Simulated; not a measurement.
Crystal: BaCo2As2.

```xyz
5
Lattice="-2.0010 2.0010 6.1956 2.0010 -2.0010 6.1956 2.0010 2.0010 -6.1956" Properties=species:S:1:pos:R:3 pbc="T T T"
Ba    0.0000    0.0000    0.0000
As    0.0000    0.0000    4.2492
As    0.0000    0.0000    8.1420
Co    2.0010    0.0000    3.0978
Co    0.0000    2.0010    3.0978
```

The cell is a database's computed one.

Below is the output of the program for this cell. Logs are shortened: lines on timing, memory, paths and dates and some standing lists are left out, and cuts for length are marked.

```text
Warning: RAYON_NUM_THREADS=2 ignored (pool sized by the plan → 2); use --threads N
basis.fft_grid_basis auto: the FFT boxes are laid along the combinations [[1, -1, 0], [0, 1, 0], [1, 0, 1]] of the cell's own vectors, 5.660, 6.811 and 4.002 Å long. The dense box has 40×48×27 points. Along the cell's own vectors, as sized, it would have 48×48×48, 2.13 times as many. Of the 16 symmetry operations that the crystal satisfies within crystal.symmetry.tolerance (time reversal apart; of a slab, those that keep its plane) the dense box along the cell's own vectors carries 16, and the one as laid loses 14 of those. basis.fft_grid_basis: typed keeps the cell's own vectors: state it where this run's energies or levels are differenced outside the engine with another run's, or held beside a run that keeps those vectors. Those combinations have planes normal to reciprocal vector 3, as the cell's own vectors have. Each planar average written beside output.write_density, output.write_potential has a row for each plane of the box: 27. The volumetric files lie along those combinations, not along the cell's own vectors: a cube or XSF file states them, and fields.json those of NumPy files.
Engine: dft, x86_64-unknown-linux-gnu
Pseudopotentials: kind: paw
Pseudopotential: Ba, paw, valence charge 10, recommended cutoff 420 eV (normal), Ba.paw
Pseudopotential: As, paw, valence charge 15, recommended cutoff 420 eV (normal), As.paw
Pseudopotential: Co, paw, valence charge 17, recommended cutoff 420 eV (normal), Co.paw
Functional definition: PBE
  parameter kappa = 0.804
  parameter beta = 0.06672455060314922
  exchange = pbe_x(kappa = kappa, mu = beta*pi^2/3)
  correlation = pbe_c(beta = beta)
Crystal: 5 atoms, lattice volume = 99.226 Å³
[... 53 lines left out ...]
  E_xc         = -646.299855
  E_vxc        = -707.167265  (∫ρ·V_xc dr)
  E_paw        = -11935.168007  (= ΣΔE_a)
  E_vpaw       = -564.199135  (= ΣTr[D̂ρ^β])
  E_aug_tail   = 0.000217  (compensation charges beyond the density's cutoff)
  E_ewald      = -6934.794207
  E_smearing   = -0.000322  (= −TS)
  E_closure    = 0.000000  (closes the sum)
  Σ components = -25917.196911   (vs F -25917.196911, Δ=0.00e0)
--- Forces (eV/Å), atoms counted from 1 ---
  atom   1  Ba     0.00000000     0.00000000     0.00000000
  atom   2  As     0.00000000     0.00000000     0.55600421
  atom   3  As     0.00000000     0.00000000    -0.55600421
  atom   4  Co     0.00000000    -0.00000000     0.00000000
  atom   5  Co    -0.00000000     0.00000000     0.00000000
  max |Σ_I F_I| component: 2.55e-18 eV/Å
--- Stress (GPa, compression-positive) ---
        1.028161       0.000000      -0.000000
        0.000000       1.028161       0.000000
       -0.000000       0.000000       1.668387
  P = ⅓ Tr σ = 1.2416 GPa (12.416 kbar)
--- Band table (eV; the first three rows and the last of 150) ---
  k-point 0 ↑: bands = ["-82.3275", "-82.3204", "-45.7841", "-45.7841", "-45.7431", "-45.7431", "-45.3938", "-45.3851", "-22.8165", "-22.8165", "-22.8147", "-22.8147", "-22.8118", "-22.8096", "-22.8055", "-22.8054", "-22.7953", "-22.7926", "-15.3319", "-0.8227", "-0.3462", "-0.3462", "0.0887", "2.2024", "7.6138", "8.9787", "9.1816", "9.1816", "9.5552", "9.5552", "9.6174", "11.2992", "11.4530", "11.6359", "11.9160", "11.9297", "11.9297", "13.0611", "14.9341", "14.9341", "15.5606", "15.7298", "16.2617", "16.5825", "16.9137", "17.7815", "17.7815"]
  k-point 1 ↑: bands = ["-82.3270", "-82.3209", "-45.7847", "-45.7789", "-45.7485", "-45.7427", "-45.3932", "-45.3856", "-22.8169", "-22.8164", "-22.8153", "-22.8148", "-22.8114", "-22.8095", "-22.8054", "-22.8054", "-22.7951", "-22.7928", "-15.3183", "-0.7577", "-0.5942", "-0.4232", "0.4255", "2.1122", "7.8343", "8.8763", "9.0512", "9.0896", "9.2333", "9.6300", "9.7554", "11.2604", "11.5044", "11.5293", "11.5792", "11.7716", "12.2066", "13.1204", "14.0046", "15.1506", "15.1713", "16.3585", "16.7714", "16.9998", "17.0532", "17.5686", "17.9441"]
  k-point 2 ↑: bands = ["-82.3259", "-82.3219", "-45.7863", "-45.7656", "-45.7622", "-45.7415", "-45.3918", "-45.3868", "-22.8177", "-22.8167", "-22.8161", "-22.8151", "-22.8104", "-22.8092", "-22.8055", "-22.8051", "-22.7948", "-22.7932", "-15.2841", "-0.8544", "-0.6111", "-0.6044", "0.9498", "1.9370", "7.7673", "8.1645", "8.8723", "9.2821", "9.3734", "9.6661", "9.9763", "11.0456", "11.3253", "11.4360", "11.4413", "11.4554", "12.2992", "13.0519", "13.3531", "14.5794", "15.8498", "16.0089", "16.4567", "17.0810", "17.1255", "17.3233", "18.8253"]
  k-point 74 ↓: bands = ["-81.6954", "-81.6887", "-45.0966", "-45.0965", "-45.0570", "-45.0569", "-44.9185", "-44.9102", "-22.8175", "-22.8173", "-22.8154", "-22.8152", "-22.8100", "-22.8079", "-22.8078", "-22.8062", "-22.7948", "-22.7924", "-15.3185", "-1.1246", "-0.4734", "-0.3252", "1.0132", "1.7045", "8.1420", "8.7263", "9.2583", "9.4192", "9.5518", "9.7294", "10.4783", "11.5260", "11.8926", "12.0361", "12.3074", "12.6464", "12.7627", "13.1039", "13.8964", "14.6091", "14.9493", "15.8705", "17.0710", "17.1476", "17.1758", "17.7437", "17.7911"]
```

Problem. Write the input and the command behind it.

Solution. Single point with PBE, collinear spin, ferromagnetic start. The files as run (others can give the same):

input.yaml
```yaml
crystal:
  lattice:
    - [-2.0009678431, 2.0009678431, 6.1956056272]
    - [2.0009678431, -2.0009678431, 6.1956056272]
    - [2.0009678431, 2.0009678431, -6.1956056272]
  atoms:
    - { symbol: Ba, position: [0.0, 0.0, 0.0] }
    - { symbol: As, position: [0.34291812, 0.34291812, 0.0] }
    - { symbol: As, position: [0.65708188, 0.65708188, 0.0] }
    - { symbol: Co, position: [0.25, 0.75, 0.5], spin: 2.0 }
    - { symbol: Co, position: [0.75, 0.25, 0.5], spin: 2.0 }
hamiltonian:
  xc: pbe
  pseudopotentials: { kind: paw }
magnetization:
  spin_polarized: true
kpoints:
  mp_grid: { grid: [9, 9, 9] }
scf:
  occupations: { method: gaussian, width: 0.011 }
output:
  forces: true
  stress: true
  eigenvalues: true
  write_density: true
  write_potential: true
  elf: true
  volumetric_format: npy
```

Potentials or basis: built-in PAW.
Command:
```bash
$ dft run input.yaml --threads 2 --pin off --max-ram 5632MiB --backend cpu --events-out ev --progress --plain --runs-dir out
```

Time and hardware: the PBE single point behind this (5 atoms in its input) took 12 s of wall time on 2 threads of AMD EPYC 9R45 (Zen 5), with a peak memory of 0.79 GiB. The host was shared, and the program was a development build.
